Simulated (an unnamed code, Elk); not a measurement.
TlCl: near-edge spectrum at the Cl L2,3 edge

```
Tl Cl
1.0
     3.83400    0.00000    0.00000
     0.00000    3.83400    0.00000
     0.00000    0.00000    3.83400
Tl Cl
1 1
Cartesian
  0.0000 0.0000 0.0000
  1.9170 1.9170 1.9170
```

Atoms are numbered in the order listed.

The cell is COD entry 9008794, as deposited and not checked against the literature; nothing was relaxed. It is an old determination, and later ones may differ.

The calculation used Elk 11.2.3 with local patches, DFT, PBE, all-electron APW+lo, Dirac cores, scalar-relativistic bands with second-variational spin-orbit coupling.

The runs use a Γ-centred 6×6×6 k mesh, Fermi–Dirac smearing of 0.272 eV, R·Kmax = 8 on the mean sphere radius, lmax = 10, no spin polarisation; Elk's stock basis has no local orbital for empty d or f shells, so empty levels can lie too high; the unnamed code's LAPW agrees with Elk's plain run of this crystal within 0.15 eV in the gap (where the two part, Elk's levels and gaps are left out); Elk's second-variational spin–orbit coupling lacks p1/2 local orbitals, so p splittings of heavy atoms come out low, by 10 to 20 %.

The Cl 2p shell is put among the bands by a local orbital, and Im ε is summed over dipole transitions between independent particles: no core hole and no many-body shifts, Lorentzian width 0.27 eV, then smoothed by a Gaussian of σ = 0.45 eV. The mean is that of the xx, yy and zz components. Energies count from the threshold (the core level to the lowest empty state), 185 eV on the Kohn–Sham scale; measured edges lie higher. Transitions from the deeper spin–orbit partner start 1.7 eV higher, and overlap the range shown. Heights depend on the basis. Peak positions grow less certain, by 1 to 2 eV, past some 12 eV over an onset, and fine ripples come from the finite k mesh.

Intensity scaled to 100 at the maximum of the mean:

| E − threshold (eV) | mean |
| --- | --- |
| -1.5 | 2 |
| -0.9 | 3 |
| -0.3 | 4 |
| 0.4 | 7 |
| 1.0 | 12 |
| 1.6 | 18 |
| 2.2 | 18 |
| 2.8 | 17 |
| 3.4 | 19 |
| 4.0 | 18 |
| 4.6 | 17 |
| 5.2 | 18 |
| 5.8 | 18 |
| 6.4 | 20 |
| 7.0 | 29 |
| 7.6 | 40 |
| 8.2 | 40 |
| 8.8 | 40 |
| 9.4 | 56 |
| 10.0 | 67 |
| 10.6 | 62 |
| 11.2 | 67 |
| 11.8 | 74 |
| 12.4 | 67 |
| 13.0 | 67 |
| 13.6 | 77 |
| 14.2 | 83 |
| 14.8 | 84 |
| 15.4 | 92 |
| 16.0 | 100 |
| 16.6 | 90 |
| 17.2 | 76 |
| 17.8 | 69 |

Q: List the distinct peaks of the mean spectrum (prominence of 5 units or more within this range), on the full energy grid.

A: 10.0 eV (67), 11.8 eV (74), 16.0 eV (100).

Wall-clock times with 2 atoms in the input: unnamed code, 7.1 s, on one thread (processor not recorded). The unnamed code was a development build.
